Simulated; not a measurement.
Runs of the program on CaSi2. The structure is trigonal, space group R-3m (No. 166). The conventional cell has a = 3.838 Å, b = 3.838 Å, c = 15.836 Å, α = 90.00°, β = 90.00°, γ = 120.00°. Ca (site symmetry -3m) has 8 Si at 3.10 to 3.12 Å as nearest neighbours. Around Si (site symmetry 3m) lie 3 Si at 2.41 Å. The cell is a database's computed one.

```tsv
task	level	cell	smearing	points for each segment of the path	gap on the mesh (eV)	pressure (GPa)	largest force (eV/Å)
band structure	BLYP	as given	fermi-dirac 0.05 eV	14	none	2.7	(a)
relaxation of cell and atoms	revPBE	relaxed	fermi-dirac 0.05 eV	-	-	0.0	-
single point	PBE	as given	gaussian 0.015 eV	-	none	0.4	0.13
single point	PBE	as given	gaussian 0.014 eV	-	none	0.4	0.13
single point	PBE	as given	gaussian 0.027 eV	-	none	0.4	0.13
```

Alike in all rows: potentials or basis built-in PAW; no spin polarisation; k mesh 8 × 8 × 8; cutoff (eV) 420.

Question: Estimate the missing entries.

Answer: (a) 0.20.

Caveats: the PAW data sets come from PBE, with cores solved anew for the run's functional, which leaves a small shift of forces and pressure (some runs); the plane-wave basis is chosen anew once the cell has moved, so the energies of steps on either side of that aren't comparable (some runs).

A gap of «none» marks a metal or a gap under the smearing width.

Wall time of the runs with 3 atoms in the input: PBE single point (3 runs), 1.7 s each; BLYP band structure, 3.4 s; revPBE cell relaxation, 7.1 s. They ran on 2 threads of Intel Xeon Platinum 8259CL (Skylake/Cascade Lake). Each time covers all that its run computed. The hosts were shared with other jobs. The program was a development build.
